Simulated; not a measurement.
## Cd2TeSe: what symmetry allows forces and stress to be

```yaml
crystal:
  lattice:
    - [4.44356, 0.00000, 0.00000]
    - [0.00000, 4.44356, 0.00000]
    - [0.00000, 0.00000, 5.86770]
  atoms:
    - { symbol: Cd, position: [0.50000, 0.00000, 0.78110] }
    - { symbol: Cd, position: [0.00000, 0.50000, 0.21890] }
    - { symbol: Te, position: [0.00000, 0.00000, 0.50000] }
    - { symbol: Se, position: [0.50000, 0.50000, 0.00000] }
```

Level of theory: DFT PBE, scalar-relativistic, plane waves, PAW.

Plane waves to 420 eV, a k mesh through Γ of 8×8×6 on the computed 4-atom cell and Gaussian smearing (0.05 eV); no spin polarisation.

This distorted cell has space group P-4m2, with 8 operations.

Question: Without a calculation: in which directions can each atom feel a force?

Answer: A force must be left unchanged by every operation that keeps its atom in place, so it lies in the space that those operations leave fixed. Atoms that the group maps onto each other feel forces of one size.
| atom | site symmetry | operations at the site | equivalent to atom | allowed force (Cartesian) |
| --- | --- | --- | --- | --- |
| Cd1 | 2mm. | 4 | 1 | along (0.00, 0.00, 1.00) |
| Cd2 | 2mm. | 4 | 1 | along (0.00, 0.00, 1.00) |
| Te3 | -4m2 | 8 | 3 | none |
| Se4 | -4m2 | 8 | 4 | none |

That leaves 1 independent force component of 12. A relaxation in this cell that keeps the symmetry moves the atoms in these directions alone.

Question: And the stress tensor?

Answer: It must be invariant under the point group, which leaves 2 independent components: yz, xz, xy vanish; xx = yy.

Question: Do the computed values obey this?

Answer: Yes. Forces (eV/Å):
```
Cd1  0.000  0.000 -0.538
Cd2  0.000  0.000  0.538
Te3  0.000  0.000  0.000
Se4  0.000  0.000  0.000
```

Stress (GPa, compression positive, xx yy zz yz xz xy): 6.58 6.58 6.59 0.00 0.00 0.00. The program imposes the same operations on density, forces and stress, so this confirms the analysis and is no independent test of the calculation.

Run time: the PBE single point behind this (4 atoms in its input) took 48 s of wall time on one thread (processor not recorded). The command was `dft run input.yaml --threads 1 --pin off --max-ram 1331MiB --backend cpu --events-out ev --progress --plain --runs-dir out`. The program was a development build.
